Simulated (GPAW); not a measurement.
LiO:

```
O Li
1.0
     2.53812    0.00000    0.00000
     0.00000    2.53812    0.00000
     0.00000    0.00000    2.53812
O Li
1 1
Direct
  0.00000 0.00000 0.00000
  0.50000 0.50000 0.50000
```

The cell comes from a database or a generator and needn't be the stable form of this composition.

```yaml
Program: GPAW 26.7.0
Task: relaxation of cell and atoms
Functional: PBE
Dispersion: D3(op)
Potentials_or_basis: GPAW PAW data sets (gpaw-data 1.2.1)
Cutoff: 800 eV
Basis: pw
k_mesh: 10 × 10 × 10
Occupations: fermi-dirac, width 0.05 eV
Spin: no spin polarisation
```

At the start: pressure -6.4 GPa; volume 8.18 Å³/atom.

Task: How do energy, volume and symmetry change on relaxing?

Result: Over 4 steps the energy falls by 12.5 meV/atom and the volume is 7.58 Å³/atom (-7.3 %); space group Pm-3m (No. 221, to 0.05 Å).

Step by step:
```tsv
step	energy change (eV)	largest force (eV/Å)	pressure (GPa)	volume (Å³)
1	0.0000	0.0000	-6.39	16.35
2	-0.0043	0.0000	-5.89	16.24
3	-0.0247	0.0000	0.69	15.05
4	-0.0249	0.0000	-0.06	15.16
```

Final structure:
```yaml
crystal:
  lattice:
    - [2.47521, 0.00000, 0.00000]
    - [0.00000, 2.47521, 0.00000]
    - [0.00000, 0.00000, 2.47521]
  atoms:
    - { symbol: O, position: [0.00000, 0.00000, 0.00000] }
    - { symbol: Li, position: [0.50000, 0.50000, 0.50000] }
```

Caveat: the data sets keep Ga 3d, Li 1s and Be 1s frozen, and some such compounds lay over 1.5 % in volume off other programs; the real-space grid changes only in steps as the cell moves; an odd number of electrons without spin polarisation forces a metal; a magnetic or distorted state may lie lower; pairwise dispersion overbinds metals, which lowers pressure and volume.

Time and hardware: the GPAW run behind this (2 atoms in its input) took 19 s of wall time on one thread of Intel Xeon 6975P-C (Granite Rapids). The host was shared with other jobs.
